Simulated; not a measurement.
Input of a run:

input.yaml

```yaml
crystal:
  lattice:
    - [0.0, 3.2125, 3.2125]
    - [3.2125, 0.0, 3.2125]
    - [3.2125, 3.2125, 0.0]
  atoms:
    - { symbol: Pt, position: [0.0, 0.0, 0.0] }
    - { symbol: Sn, position: [0.75, 0.75, 0.75] }
    - { symbol: Sn, position: [0.25, 0.25, 0.25] }
hamiltonian:
  xc: pbe
  pseudopotentials: { kind: paw }
kpoints:
  mp_grid: { grid: [7, 7, 7] }
scf:
  occupations: { method: gaussian, width: 0.016 }
output:
  forces: true
  stress: true
  eigenvalues: true
```

Potentials or basis: built-in PAW.

Launch:

```console
$ dft run input.yaml --threads 2 --pin off --max-ram 5632MiB --backend cpu --events-out ev --progress --plain --runs-dir out
```

Q: Estimate the band gap on the k mesh.

A: None (metal or under the smearing width).

Q: Predict the pressure.

A: 6.5 GPa.

The run has no spin-orbit coupling, so splittings on Pt are missing.
